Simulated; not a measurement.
# LuP₅

Method: PBE, scalar-relativistic; no spin polarisation; PAW, 420 eV, 6×4×6 k-mesh, Gaussian smearing of 0.05 eV; PAW files: the program's generated set soft_2.

```
CELL_PARAMETERS angstrom
4.90677 0.00000 0.00336
0.00000 9.32418 0.00000
-1.14076 0.00000 5.17236
ATOMIC_POSITIONS crystal
Lu 0.00074 0.75000 0.34582
Lu 0.99926 0.25000 0.65418
P 0.26784 0.75000 0.88814
P 0.73216 0.25000 0.11186
P 0.61684 0.59401 0.95745
P 0.38316 0.09401 0.04255
P 0.38316 0.40599 0.04255
P 0.61684 0.90599 0.95745
P 0.71852 0.52794 0.59410
P 0.28148 0.02794 0.40590
P 0.28148 0.47206 0.40590
P 0.71852 0.97206 0.59410
```

The chain of runs began from a structure of the Materials Project database, expanded in volume; all values here are this work's own. Such entries can be computed or ordered models and not known phases.

The geometry was relaxed with PBE and stays fixed; the gap of the first row includes a band path, the others are on their meshes. A negative pressure means that the level wants a smaller cell.

```tsv
level	k-mesh	gap (eV)	P (GPa)	f electrons (Löwdin)	rough cost (core-min)
PBE	6×4×6	0.15	0.0	13.99	–
```

(1) One more run on this cell gave a gap of 0.36 eV, a pressure of -1.0 GPa. Which level was it?
A. LDA (6×4×6)
B. PBEsol (6×4×6)
C. PBE with spin–orbit coupling (6×4×6)
D. r²SCAN (6×4×6, 500 eV)

(2) One more run on this cell gave a gap of 0.12 eV (close to the smearing width), a pressure of -3.1 GPa. Which level was it?
A. PBE with spin–orbit coupling (6×4×6)
B. PBEsol (6×4×6)
C. r²SCAN (6×4×6, 500 eV)
D. LDA (6×4×6)

Answers:

(1) D.

(2) B.

The levels offered and not asked for:
```json
{"level": "LDA", "k-mesh": "6×4×6", "gap (eV)": "0.11", "P (GPa)": "-5.0", "f electrons (Löwdin)": "13.99", "rough cost (core-min)": "1.7"}
{"level": "PBE with spin–orbit coupling", "k-mesh": "6×4×6", "gap (eV)": "0.17", "P (GPa)": "-0.1", "f electrons (Löwdin)": "13.99", "rough cost (core-min)": "18"}
```

**Why the levels differ.**

To first order a pressure P at this geometry moves the equilibrium volume by ΔV/V ≈ P/B0, with B0 = 65 GPa from PBE's equation of state: r²SCAN −0.98/64.8 = −1.5 %, about 19.4 Å³/atom; PBEsol −3.09/64.8 = −4.8 %, about 18.8 Å³/atom; LDA −4.99/64.8 = −7.7 %, about 18.2 Å³/atom (from 19.72). These are estimates, not relaxations, and those over 6 % overshoot where the cell shrinks, since it stiffens.

The pressures rise from LDA over PBEsol to PBE. The gradient terms favour an uneven density and so weaken the binding; PBEsol's are smaller than PBE's, and LDA has none.

Gaps under 0.15 eV aren't resolved from a metal at this smearing.

Pressures are a third of the stress tensor's trace; costs are rough, on shared cores (Arm Neoverse V1).
